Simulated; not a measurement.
# CsSnBr3: the cell at several levels of theory, part 2 of 2

Plane waves. Earlier steps stand in the parts before.

## Step 3: Relaxing with r2SCAN

The cell of step 2 is the starting point.

The input, input.yaml:

```yaml
crystal:
  lattice:
    - [8.3554414102, 0.0, 0.0]
    - [0.0, 11.7703411913, 0.0]
    - [0.0, 0.0, 8.227619605]
  atoms:
    - { symbol: Cs, position: [0.4570567808, 0.25, 0.5113407334] }
    - { symbol: Cs, position: [0.0429432192, 0.75, 0.0113407334] }
    - { symbol: Cs, position: [0.9570567808, 0.25, 0.9886592666] }
    - { symbol: Cs, position: [0.5429432192, 0.75, 0.4886592666] }
    - { symbol: Sn, position: [0.0, 0.5, 0.5] }
    - { symbol: Sn, position: [0.5, 0.0, 0.0] }
    - { symbol: Sn, position: [0.5, 0.5, 0.0] }
    - { symbol: Sn, position: [0.0, 0.0, 0.5] }
    - { symbol: Br, position: [0.9919985048, 0.75, 0.5578525642] }
    - { symbol: Br, position: [0.5080014952, 0.25, 0.0578525642] }
    - { symbol: Br, position: [0.2147960044, 0.0288181521, 0.7861189684] }
    - { symbol: Br, position: [0.7852039956, 0.9711818479, 0.2138810316] }
    - { symbol: Br, position: [0.2852039956, 0.9711818479, 0.2861189684] }
    - { symbol: Br, position: [0.7147960044, 0.0288181521, 0.7138810316] }
    - { symbol: Br, position: [0.2852039956, 0.5288181521, 0.2861189684] }
    - { symbol: Br, position: [0.7147960044, 0.4711818479, 0.7138810316] }
    - { symbol: Br, position: [0.7852039956, 0.5288181521, 0.2138810316] }
    - { symbol: Br, position: [0.2147960044, 0.4711818479, 0.7861189684] }
    - { symbol: Br, position: [0.4919985048, 0.75, 0.9421474358] }
    - { symbol: Br, position: [0.0080014952, 0.25, 0.4421474358] }
kpoints:
  mp_grid: { grid: [4, 2, 4] }
hamiltonian:
  xc: r2scan
scf:
  occupations: { method: fermi_dirac, width: 0.02 }
relax:
  f_tol: 0.005
  cell: {}
```

What it wrote:

```text
Engine: dft, x86_64-unknown-linux-gnu
Pseudopotentials: kind: paw
Pseudopotential: Cs, paw, valence charge 9, recommended cutoff 500 eV (meta_gga), Cs.paw
Pseudopotential: Sn, paw, valence charge 14, recommended cutoff 500 eV (meta_gga), Sn.paw
Pseudopotential: Br, paw, valence charge 7, recommended cutoff 500 eV (meta_gga), Br.paw
Functional definition: r2SCAN
  parameter k0 = 0.174
  parameter k1 = 0.065
  parameter a1 = 4.9479
  exchange = r2scan_x(k0 = k0, k1 = k1, a1 = a1)
  correlation = r2scan_c
Crystal: 20 atoms, lattice volume = 809.157 Å³
Basis set: ecut = 500 eV, 20543 PW (Γ), exchange–correlation on 256×360×256 points (64 copies of the dense FFT grid, shifted against one another)
Bands: 108, of which v1, the nominal top of the filled ones, is band 88 counted from 1 (87 counted from 0)
Symmetry: 8 space group operations
Space group: Pnma (ITA 62), of the structure as read, at distance tolerance 9.3e-5 Å
k-points: 18 of 32
Non-local potential: Cs, projectors of the file, l = 0: 3, l = 1: 2, l = 2: 2, l = 3: 2
Non-local potential: Sn, projectors of the file, l = 0: 2, l = 1: 2, l = 2: 2, l = 3: 2
Non-local potential: Br, projectors of the file, l = 0: 2, l = 1: 2, l = 2: 2
PAW form: soft (Blöchl's): semilocal exchange-correlation on the pseudo side does not see the compensation charge
PAW frozen core: Cs, regenerated for the run's functional (the file was generated under x = pbe(κ = 0.804, μ = 0.2195149727645171), c = pbe(β = 0.06672455060314922))
PAW frozen core: Sn, regenerated for the run's functional (the file was generated under x = pbe(κ = 0.804, μ = 0.2195149727645171), c = pbe(β = 0.06672455060314922))
PAW frozen core: Br, regenerated for the run's functional (the file was generated under x = pbe(κ = 0.804, μ = 0.2195149727645171), c = pbe(β = 0.06672455060314922))
PAW one-centre angular grid: Cs, 302 points (default); XC on 160 Gauss nodes
PAW one-centre angular grid: Sn, 590 points (default); XC on 249 of its mesh's 2787 points in the sphere
PAW one-centre angular grid: Br, 302 points (default); XC on 160 Gauss nodes
Initial density: superposition of atomic densities (neutral atoms: chi_scale 0, normalization atom), corrected by the library's trained network
Initial wavefunctions: pseudopotential atomic-orbital guess
Functional: x = r2scan, c = r2scan; τ floored in thin density (d = 2e-4 eV/Å³)
SCF iter   1: F=—  HF=-80439.613660 eV  |F-HF|=—  |Δ(HF+E_count)|=         —  Δρ=2.98e-3  dr2=1.27e-1  dr2_τ=2.78e-2  ethr=1.77e-3  ⟨swp⟩=7.8  Hψ=8948  notcnv=0  defer=93
preconditioner: auto → Resta (q_TF=auto, 2.116 Å⁻¹)  ε∞=3.4  [insulator: Δε(μ)=1.206 eV  Ē_g=8.599 eV  σ=0.020 eV  W_gap=1.00  n_scr=122 (ndim 8)  ℏωp=13.3 eV  f_vac=0.081  D(μ)=0.00/eV (n_scr^D=0)  ε∞_Penn≈3.4]
SCF iter   2: F=—  HF=-80439.682388 eV  |F-HF|=—  |Δ(HF+E_count)|=   6.87e-2  Δρ=1.43e-3  dr2=3.29e-2  dr2_τ=7.23e-4  ethr=7.20e-5  ⟨swp⟩=2.1  Hψ=3586  notcnv=0  defer=260
SCF iter   3: F=—  HF=-80439.676587 eV  |F-HF|=—  |Δ(HF+E_count)|=   5.80e-3  Δρ=3.18e-4  dr2=1.00e-3  dr2_τ=3.92e-5  ethr=1.87e-5  ⟨swp⟩=3.0  Hψ=2820  notcnv=0  defer=152
automatic band count: iteration 3 solves 102 bands in place of 108: the levels show a gap, and the empty bands left out lie too high to hold charge; the band table lists the bands solved (type scf.n_extra_bands for more)
SCF iter   4: F=—  HF=-80439.676614 eV  |F-HF|=—  |Δ(HF+E_count)|=   2.71e-5  Δρ=8.86e-5  dr2=1.28e-4  dr2_τ=6.02e-6  ethr=5.69e-7  ⟨swp⟩=2.1  Hψ=3129  notcnv=0  defer=152
SCF iter   5: F=—  HF=-80439.676597 eV  |F-HF|=—  |Δ(HF+E_count)|=   1.74e-5  Δρ=3.26e-5  dr2=1.49e-5  dr2_τ=2.99e-7  ethr=7.26e-8  ⟨swp⟩=2.0  Hψ=2750  notcnv=0  defer=152
SCF iter   6: F=—  HF=-80439.676839 eV  |F-HF|=—  |Δ(HF+E_count)|=   2.42e-4  Δρ=7.71e-6  dr2=5.84e-7  dr2_τ=3.47e-8  ethr=8.45e-9  ⟨swp⟩=2.0  Hψ=3223  notcnv=0  defer=152
SCF iter   7: F=-80439.676840 eV  HF=-80439.676840 eV  |F-HF|=2.81e-9  |Δ(HF+E_count)|=   4.40e-7  Δρ=2.27e-6  dr2=4.21e-8  dr2_τ=1.72e-9  ethr=5.68e-11  ⟨swp⟩=5.0  Hψ=7515  notcnv=0
SCF 1 converged in 7 iterations: F = -80439.676840 eV  dr2 = 4.21e-8
relax step   1: F+E_penalty+E_count = -80439.67683968 eV  Δ(F+E_penalty+E_count) = +0.000e0 eV  max|allowed force component| = 3.106e-2 eV/Å  Δτ_max = 0.0000 Å  P = -0.696 GPa  Ω = 809.157 Å³  (7 SCF iters, dr2 threshold 1.00e-7 eV, accepted)
[... from here on, the SCF cycles and remarks between the steps are left out ...]
relax step   2: F+E_penalty+E_count = -80439.73207348 eV  Δ(F+E_penalty+E_count) = -5.523e-2 eV  max|allowed force component| = 1.297e-2 eV/Å  Δτ_max = 0.0125 Å  P = -0.229 GPa  Ω = 791.430 Å³  energy of the carried Pulay correction = +1.388e-3 eV  (5 SCF iters, dr2 threshold 1.25e-6 eV, accepted)
relax step   3: F+E_penalty+E_count = -80439.73965423 eV  Δ(F+E_penalty+E_count) = -7.581e-3 eV  max|allowed force component| = 8.424e-3 eV/Å  Δτ_max = 0.0154 Å  P = +0.017 GPa  Ω = 782.787 Å³  energy of the carried Pulay correction = +2.076e-3 eV  (6 SCF iters, dr2 threshold 1.43e-7 eV, accepted)
relax step   4: F+E_penalty+E_count = -80439.73999027 eV  Δ(F+E_penalty+E_count) = -3.360e-4 eV  max|allowed force component| = 4.109e-3 eV/Å  Δτ_max = 0.0093 Å  P = +0.008 GPa  Ω = 783.080 Å³  energy of the carried Pulay correction = +2.053e-3 eV  (6 SCF iters, dr2 threshold 4.44e-9 eV, accepted)
relax step   5: F+E_penalty+E_count = -80439.74028741 eV  Δ(F+E_penalty+E_count) = -2.971e-4 eV  max|allowed force component| = 1.837e-3 eV/Å  Δτ_max = 0.0136 Å  P = -0.001 GPa  Ω = 783.380 Å³  energy of the carried Pulay correction = +2.029e-3 eV  (7 SCF iters, accepted)
relax step   6: F+E_penalty+E_count = -80439.74040847 eV  Δ(F+E_penalty+E_count) = -1.211e-4 eV  max|allowed force component| = 1.745e-3 eV/Å  Δτ_max = 0.0080 Å  P = -0.003 GPa  Ω = 783.458 Å³  energy of the carried Pulay correction = +2.023e-3 eV  (7 SCF iters, accepted)
relax step   7: F+E_penalty+E_count = -80439.74046654 eV  Δ(F+E_penalty+E_count) = -5.807e-5 eV  max|allowed force component| = 2.326e-3 eV/Å  Δτ_max = 0.0100 Å  P = -0.003 GPa  Ω = 783.455 Å³  energy of the carried Pulay correction = +2.023e-3 eV  (7 SCF iters, accepted)
relax step   8: F+E_penalty+E_count = -80439.73854270 eV  Δ(F+E_penalty+E_count) = +1.924e-3 eV  max|allowed force component| = 2.345e-3 eV/Å  Δτ_max = 0.0000 Å  P = -0.004 GPa  Ω = 783.455 Å³  stress off target by 4.23e-3 GPa  SCF on the basis re-selected at this cell (its energy is not comparable with the rows above)  (5 SCF iters)
basis re-selected at this cell: Δ(F+E_penalty+E_count) = +1.924e-3 eV, ΔP = -0.001 GPa vs the last step (what re-selecting the basis moved, of the pressure what is left beyond the Pulay correction that the steps carried, after the strain that the cell walked since its last selection, with what the two solves' SCF thresholds leave and, on support functions, any second-order correction that the steps lacked; it is no measure of the basis error at this ecutwfc). The dense FFT grid was sized anew with the basis: this SCF ran on 64×90×60 points, the steps before it on 64×90×64, so part of this shift can come from that change (see relax.cell in the input reference). This SCF's stress stands 4.23e-3 GPa from its target on what of the cell is left free (relax.cell.stress_tol is 5.00e-2 GPa) and its largest allowed force component is 2.34e-3 eV/Å (relax.f_tol is 5.00e-3 eV/Å): within both
SCF converged after 5 iterations
Free energy (F): -80439.738543 eV
Harris-Foulkes:  -80439.738543 eV  (|F-HF|=2.91e-11)
Internal energy: -80439.738543 eV  (E = F + TS)
E sigma→0 (E₀):  -80439.738543 eV
Fermi energy:    4.729888 eV
--- Per-component energies (eV) ---
  E_band       = -1244.054799
  E_kinetic    = 2912.306462
  E_local      = -9918.897051  (includes V_loc(G=0)·N_el)
  E_nonlocal   = 820.991148
  E_hartree    = 4397.239886
  E_xc         = -5165.271788
  E_vxc        = -2351.312453  (∫ρ·V_xc dr)
  E_paw        = -64229.751151  (= ΣΔE_a)
  E_vpaw       = -1625.372686  (= ΣTr[D̂ρ^β])
  E_aug_tail   = -0.000003  (compensation charges beyond the density's cutoff)
  E_vtau       = 123.749973  (kinetic-family band-sum trace: ∫τ·v_τ [+ j·A + Jᵃ·Aᵃ] dr)
  E_ewald      = -9257.598517
  E_core_change = 1.242472  (= ΣΔE_core)
  E_smearing   = -0.000000  (= −TS)
  E_closure    = 0.000000  (closes the sum)
  Σ components = -80439.738543   (vs F -80439.738543, Δ=0.00e0)
--- Forces (eV/Å), atoms counted from 1 ---
  atom   1  Cs     0.00004764     0.00000000     0.00017873
  atom   2  Cs    -0.00004764     0.00000000     0.00017873
  atom   3  Cs     0.00004764     0.00000000    -0.00017873
  atom   4  Cs    -0.00004764     0.00000000    -0.00017873
  atom   5  Sn    -0.00000000     0.00000000    -0.00000000
  atom   6  Sn     0.00000000     0.00000000     0.00000000
  atom   7  Sn     0.00000000     0.00000000     0.00000000
  atom   8  Sn     0.00000000     0.00000000    -0.00000000
  atom   9  Br    -0.00129892    -0.00000000    -0.00234465
  atom  10  Br     0.00129892    -0.00000000    -0.00234465
  atom  11  Br    -0.00010946     0.00199383     0.00034469
  atom  12  Br     0.00010946    -0.00199383    -0.00034469
  atom  13  Br     0.00010946    -0.00199383     0.00034469
  atom  14  Br    -0.00010946     0.00199383    -0.00034469
  atom  15  Br     0.00010946     0.00199383     0.00034469
  atom  16  Br    -0.00010946    -0.00199383    -0.00034469
  atom  17  Br     0.00010946     0.00199383    -0.00034469
  atom  18  Br    -0.00010946    -0.00199383     0.00034469
  atom  19  Br    -0.00129892    -0.00000000     0.00234465
  atom  20  Br     0.00129892    -0.00000000     0.00234465
  max |Σ_I F_I| component: 1.30e-18 eV/Å
--- Stress (GPa, compression-positive) ---
       -0.004232       0.000000       0.000000
        0.000000      -0.003000       0.000000
        0.000000       0.000000      -0.003780
  P = ⅓ Tr σ = -0.0037 GPa (-0.037 kbar)
--- Band table (eV; the first three rows and the last of 18) ---
  k-point 0: bands = ["-18.6165", "-18.6135", "-18.6118", "-18.6118", "-18.6107", "-18.6076", "-18.6027", "-18.6027", "-18.5939", "-18.5937", "-18.5937", "-18.5935", "-18.5932", "-18.5931", "-18.5930", "-18.5928", "-18.5888", "-18.5888", "-18.5884", "-18.5883", "-18.2603", "-18.2586", "-18.2566", "-18.2555", "-11.8093", "-11.6728", "-11.4938", "-11.4919", "-11.4850", "-11.4847", "-11.4737", "-11.4736", "-11.4680", "-11.3148", "-11.3123", "-11.3042", "-4.7825", "-4.7821", "-4.7718", "-4.7639", "-4.7491", "-4.7395", "-4.7324", "-4.7301", "-4.7250", "-4.7158", "-4.7133", "-4.6990", "-4.4951", "-3.8490", "-3.1036", "-2.0110", "-0.9571", "-0.9386", "-0.9329", "-0.8646", "-0.8392", "-0.6963", "0.2623", "0.5120", "0.5279", "0.5333", "0.5504", "0.7743", "0.8501", "0.8737", "0.8903", "0.8907", "0.9731", "0.9826", "1.0779", "1.0927", "1.1063", "1.1635", "1.1822", "1.1928", "1.2127", "1.2323", "1.3633", "1.3736", "1.3827", "1.5541", "1.5781", "1.6117", "1.7743", "2.3446", "3.2668", "4.2342", "5.2335", "5.2492", "5.3048", "5.6615", "5.7677", "6.0999", "7.4042", "8.3630", "8.3886", "8.4363", "8.6901", "8.7331", "8.7797", "8.8563", "8.8647", "8.8928", "9.0780", "9.2340", "9.2438", "9.3270"]
[... 3 lines left out ...]
--- Relaxed structure (7 steps of the walk, 7 accepted, 1 SCFs on fresh bases) ---
  F+E_penalty+E_count = -80439.73854270 eV   max|allowed force component| = 2.345e-3 eV/Å   (the final SCF, on the basis selected at the relaxed cell)
  cell:  # Å, volume = 783.4555 Å³
    - [8.248489106651844, 0.0, 0.0]
    - [0.0, 11.663245889301763, 0.0]
    - [0.0, 0.0, 8.143675686025631]
  atoms:
    - { symbol: Cs, position: [0.45848691577325085, 0.24999999999999997, 0.5109218648302276] }
    - { symbol: Cs, position: [0.04151308422674906, 0.7499999999999999, 0.010921864830227704] }
    - { symbol: Cs, position: [0.9584869157732506, 0.24999999999999997, 0.9890781351697724] }
    - { symbol: Cs, position: [0.5415130842267489, 0.7499999999999999, 0.4890781351697724] }
    - { symbol: Sn, position: [-2.0923801835276444e-20, 0.49999999999999994, 0.5] }
    - { symbol: Sn, position: [0.49999999999999994, 2.57916574687171e-20, 1.0542073888069456e-20] }
    - { symbol: Sn, position: [0.49999999999999994, 0.49999999999999994, 1.0542073888069644e-20] }
    - { symbol: Sn, position: [-2.0923801835276474e-20, 2.5791657468717037e-20, 0.5] }
    - { symbol: Br, position: [0.996613401597897, 0.7499999999999999, 0.5524336210293959] }
    - { symbol: Br, position: [0.5033865984021026, 0.24999999999999997, 0.0524336210293958] }
    - { symbol: Br, position: [0.21428768555258, 0.02627093376908636, 0.7864563894365632] }
    - { symbol: Br, position: [0.7857123144474198, 0.9737290662309135, 0.21354361056343682] }
    - { symbol: Br, position: [0.28571231444741985, 0.9737290662309135, 0.28645638943656315] }
    - { symbol: Br, position: [0.7142876855525798, 0.02627093376908636, 0.7135436105634371] }
    - { symbol: Br, position: [0.28571231444741985, 0.5262709337690864, 0.28645638943656315] }
    - { symbol: Br, position: [0.7142876855525798, 0.47372906623091354, 0.7135436105634371] }
    - { symbol: Br, position: [0.7857123144474198, 0.5262709337690864, 0.21354361056343682] }
    - { symbol: Br, position: [0.21428768555258, 0.47372906623091354, 0.7864563894365632] }
    - { symbol: Br, position: [0.49661340159789724, 0.7499999999999999, 0.9475663789706043] }
    - { symbol: Br, position: [0.0033865984021027007, 0.24999999999999997, 0.44756637897060425] }
```

Run time: 28 s. Hardware: 1 × NVIDIA H100 80GB HBM3 with 2 threads of AMD EPYC 7R13 (Zen 3), shared host; peak host memory 1.5 GiB.

The path of the relaxation:

```
step  energy change (meV/atom)  largest force (eV/Å)  pressure (GPa)  volume (Å³/atom)
   1                       0.0                0.0311           -0.70            40.458
   2                      -2.8                0.0130           -0.23            39.571
   3                      -3.1                0.0084            0.02            39.139
   4                      -3.2                0.0041            0.01            39.154
   5                      -3.2                0.0018            0.00            39.169
   6                      -3.2                0.0017            0.00            39.173
   7                      -3.2                0.0023            0.00            39.173
   8                      -3.1                0.0023            0.00            39.173
```

Step 8 solves the same cell on a plane-wave basis chosen anew, so the energy can jump there without a move.

The table lists every geometry solved, with passes on a fresh basis, whose energies don't compare exactly with the rows above.

|  | before | after | change |
| --- | --- | --- | --- |
| a (Å) | 8.355 | 8.248 | -1.28 % |
| b (Å) | 11.770 | 11.663 | -0.91 % |
| c (Å) | 8.228 | 8.144 | -1.02 % |
| volume (Å³/atom) | 40.458 | 39.173 | -3.18 % |
| shortest distance (Å) | 2.980 | 2.943 | -1.23 % |
| space group | Pnma | Pnma | same |

## Step 4: Results

The summary covers parts 1 to 2.

| level | a (Å) | b (Å) | c (Å) | volume (Å³/atom) | space group | SCF geometries |
| --- | --- | --- | --- | --- | --- | --- |
| PBE | 8.355 | 11.770 | 8.228 | 40.458 | Pnma | 9 |
| r2SCAN | 8.248 | 11.663 | 8.144 | 39.173 | Pnma | 8 |

The first relaxation changed the volume by +3.3 % from the start. r2SCAN gives the smallest cell and PBE the largest; they differ by 3.3 % in volume, a mean of 1.1 % in length.
